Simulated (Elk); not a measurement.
MnRh under changes of volume

One of the cells (14.385 Å³/atom); the others are scaled copies at fixed shape and fractional positions:

```
CELL_PARAMETERS angstrom
3.06416 0.00000 0.00000
0.00000 3.06416 0.00000
0.00000 0.00000 3.06416
ATOMIC_POSITIONS crystal
Rh 0.50000 0.50000 0.50000
Mn 0.00000 0.00000 0.00000
```

- Program: Elk 11.2.3 (patched build)
- Functional: PBEsol
- Potentials or basis: APW+lo converged
- rgkmax: 10
- k mesh: 9 × 9 × 9
- Occupations: fermi-dirac, width 0.05 eV
- Spin: collinear spin, ferromagnetic start
- Seed fields in the spheres: [0.6, 4.0] a.u.

```tsv
volume (Å³/atom)	energy over the lowest point (meV/atom)	moment (μB per cell)
13.257	0.00	4.03
13.539	?	?
13.821	11.11	4.06
14.385	47.05	4.09
14.667	72.94	4.09
14.949	103.02	4.10
```

Problem. What does the run at 13.539 Å³/atom give?

Solution. Energy over the lowest point 2.01 meV/atom; moment 4.05 μB per cell.

Worked out: A Birch-Murnaghan fit of order 3 (a polynomial in V^(-2/3)) to the other rows has its minimum at 13.32 Å³/atom with B0 = V·E''(V) = 204 GPa and B' = 4.4. It gives 2.07 meV/atom at 13.539 Å³/atom, against the run's 2.01. A parabola through the other rows of the moment, of slope 0.0582 μB per Å³/atom there, gives 4.05 μB, against the run's 4.05.

Energies are extrapolated to zero smearing.

Caveats: no other magnetic states were tried.

Timing: 6 timed runs behind this (PBEsol equation of state; inputs of 2 atoms) took 2.9 to 3.8 min of wall time each (median 3.2 min), on 2 threads of Intel Xeon Platinum 8259CL (Skylake/Cascade Lake). Launch command: `OMP_NUM_THREADS=2 elk`. The hosts were shared with other jobs, which can slow a run.
